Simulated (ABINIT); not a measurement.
PbO (Litharge):

```
Pb O
1.0
     3.99000    0.00000    0.00000
     0.00000    3.99000    0.00000
     0.00000    0.00000    5.01000
Pb O
2 2
Direct
  0.50000 0.00000 0.76000
  0.00000 0.50000 0.24000
  0.50000 0.50000 0.00000
  0.00000 0.00000 0.00000
```

Base run:

- Program: ABINIT 10.8.3 (patched build)
- Functional: PBEsol
- Potentials or basis: JTH PAW PBE v2.0
- Cutoff: 626 eV
- k mesh: 6 × 6 × 5
- Occupations: fermi-dirac, width 0.05 eV
- Spin: no spin polarisation

Its results: band gap on the k mesh 1.11 eV, indirect (least direct gap 2.05 eV); pressure -0.8 GPa; largest force 0.274 eV/Å.

Question: The run is repeated on the same cell with these changes: k mesh from 6 × 6 × 5 to 3 × 3 × 2. What comes out?

Answer: Band gap on the k mesh 1.93 eV, indirect (least direct gap 2.35 eV); pressure -0.8 GPa; largest force 0.228 eV/Å.

Caveats: some runs use coarse meshes; the PAW data sets were made with another functional, which shifts forces and pressure a little; spin-orbit coupling is left out, which as a rule narrows the gap of such compounds by several tenths of an eV; an odd mesh through Γ misses points on the zone boundary, where band edges often lie.

Not every run made on this cell is shown here.

Time and hardware: of two timed runs behind this (PBEsol single point; inputs of 4 atoms), the shorter took 67 s of wall time and the longer 4.9 min, on one thread of Intel Xeon at 2.7 GHz. Launch command: `abinit run.abi > log 2>&1`. The hosts were shared, so the times are rough.
